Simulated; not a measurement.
Input file:

```yaml
crystal:
  lattice:
    - [4.2055182454, 0.0, 0.0]
    - [0.0, 4.2055182454, 0.0]
    - [0.0, 0.0, 4.2055182454]
  atoms:
    - { symbol: Ba, position: [0.0, 0.0, 0.0] }
    - { symbol: Zn, position: [0.5, 0.5, 0.5] }
basis:
  ecutwfc: 420
kpoints:
  mp_grid: { grid: [10, 10, 10] }
hamiltonian:
  xc: pbesol
scf:
  occupations: { method: gaussian, width: 0.1 }
output:
  forces: true
  stress: true
  eigenvalues: true
  populations: true
  write_density: true
  write_potential: true
  elf: true
  volumetric_format: npy
```

Command:
```bash
dft run input.yaml --threads 1 --pin off --max-ram 1331MiB --backend cpu --events-out ev --progress --plain --runs-dir out
```

Theory: DFT PBEsol, scalar-relativistic, plane waves, PAW.

Abridged output:

```
Pseudopotentials: kind: paw
Pseudopotential: Ba, paw, valence charge 10, recommended cutoff 420 eV (normal)
Pseudopotential: Zn, paw, valence charge 12, recommended cutoff 420 eV (normal)
Functional definition: PBEsol
Crystal: 2 atoms, lattice volume = 74.380 Å³
Basis set: ecut = 420 eV, 1419 PW (Γ), exchange–correlation on 60×60×60 points (8 copies of the dense FFT grid, shifted against one another)
Bands: 15, of which v1, the nominal top of the filled ones, is band 11 counted from 1 (10 counted from 0)
Symmetry: 48 space group operations
Space group: Pm-3m (ITA 221), of the structure as read, at distance tolerance 4.2e-5 Å
k-points: 56 of 1000
Initial density: superposition of atomic densities (neutral atoms: chi_scale 0, normalization atom), corrected by the library's trained network
Initial wavefunctions: pseudopotential atomic-orbital guess
Functional: x = pbesol(κ = 0.804, μ = 0.12345679), c = pbesol(β = 0.046)
SCF iter   1: F=—  HF=-9143.677837 eV  |F-HF|=—  |Δ(HF+E_count)|=         —  Δρ=1.29e-3  dr2=8.63e-4  ethr=1.77e-3  ⟨swp⟩=7.6  Hψ=5609  notcnv=0
SCF iter   2: F=—  HF=-9143.677764 eV  |F-HF|=—  |Δ(HF+E_count)|=   7.28e-5  Δρ=1.19e-3  dr2=9.72e-4  ethr=3.92e-6  ⟨swp⟩=2.1  Hψ=1770  notcnv=0
SCF iter   3: F=—  HF=-9143.677675 eV  |F-HF|=—  |Δ(HF+E_count)|=   8.88e-5  Δρ=5.24e-4  dr2=2.16e-4  ethr=3.92e-6  ⟨swp⟩=2.0  Hψ=1135  notcnv=0  defer=5
SCF iter   4: F=—  HF=-9143.677663 eV  |F-HF|=—  |Δ(HF+E_count)|=   1.17e-5  Δρ=2.60e-4  dr2=5.54e-5  ethr=9.80e-7  ⟨swp⟩=2.4  Hψ=1244  notcnv=0  defer=5
SCF iter   5: F=—  HF=-9143.677659 eV  |F-HF|=—  |Δ(HF+E_count)|=   4.07e-6  Δρ=1.57e-4  dr2=1.19e-5  ethr=2.52e-7  ⟨swp⟩=2.0  Hψ=1177  notcnv=0  defer=5
SCF iter   6: F=—  HF=-9143.677660 eV  |F-HF|=—  |Δ(HF+E_count)|=   5.91e-7  Δρ=4.59e-5  dr2=1.32e-6  ethr=5.42e-8  ⟨swp⟩=2.8  Hψ=1404  notcnv=0  defer=5
SCF iter   7: F=-9143.677659 eV  HF=-9143.677659 eV  |F-HF|=1.41e-8  |Δ(HF+E_count)|=   4.82e-7  Δρ=4.80e-6  dr2=3.38e-8  ethr=4.55e-10  ⟨swp⟩=7.7  Hψ=6319  notcnv=0
SCF 1 converged in 7 iterations: F = -9143.677659 eV  dr2 = 3.38e-8
SCF converged after 7 iterations
Free energy (F): -9143.677659 eV
Harris-Foulkes:  -9143.677659 eV  (|F-HF|=1.41e-8)
Internal energy: -9143.667387 eV  (E = F + TS)
E sigma→0 (E₀):  -9143.672523 eV
Entropy (-TS):   -0.010273 eV (-5.136 meV/atom)
Fermi energy:    6.794159 eV
--- Per-component energies (eV) ---
  E_band       = -65.112672
  E_kinetic    = 296.689368
  E_local      = -2317.952895  (includes V_loc(G=0)·N_el)
  E_nonlocal   = 670.899945
  E_hartree    = 949.714904
  E_xc         = -300.388055
  E_vxc        = -185.115097  (∫ρ·V_xc dr)
  E_paw        = -6928.866186  (= ΣΔE_a)
  E_vpaw       = -429.064716  (= ΣTr[D̂ρ^β])
  E_aug_tail   = -0.000357  (compensation charges beyond the density's cutoff)
  E_ewald      = -1514.712899
  E_core_change = 0.948788  (= ΣΔE_core)
  E_smearing   = -0.010273  (= −TS)
--- Forces (eV/Å), atoms counted from 1 ---
  atom   1  Ba     0.00000000     0.00000000     0.00000000
  atom   2  Zn     0.00000000     0.00000000     0.00000000
--- Stress (GPa, compression-positive) ---
       -2.748192       0.000000       0.000000
        0.000000      -2.748192       0.000000
        0.000000       0.000000      -2.748192
  P = ⅓ Tr σ = -2.7482 GPa (-27.482 kbar)
--- Band table (eV; the first three rows and the last of 56) ---
  k-point 0: bands = ["-21.5831", "-6.5727", "-6.5727", "-6.5727", "-0.0867", "-0.0867", "-0.0387", "-0.0387", "-0.0387", "1.6891", "7.3987", "7.3987", "10.1799", "10.1799", "10.1799"]
  k-point 1: bands = ["-21.5802", "-6.6224", "-6.5686", "-6.5686", "-0.0855", "-0.0802", "-0.0389", "-0.0389", "-0.0383", "1.8024", "7.3812", "7.4409", "9.8075", "9.8621", "9.8621"]
  k-point 2: bands = ["-21.5727", "-6.7486", "-6.5578", "-6.5578", "-0.0825", "-0.0634", "-0.0392", "-0.0392", "-0.0373", "2.1231", "7.0534", "7.5589", "9.3229", "9.3229", "9.6402"]
  k-point 55: bands = ["-21.4955", "-6.9016", "-6.9016", "-6.9016", "-0.0446", "-0.0446", "-0.0446", "0.0106", "0.0106", "4.8405", "5.7999", "5.7999", "5.7999", "11.8214", "11.8214"]
--- Löwdin populations: 2 sites ---
  site symbol q [e]
     0     Ba      9.2076
     1     Zn     11.6967
  spilling = 0.049807 (of n_electrons = 22.000000)
```

The run converged.

Cost: the PBEsol single point behind this (2 atoms in its input) took 9.9 s (wall time) on one thread (processor not recorded). The program was a development build.
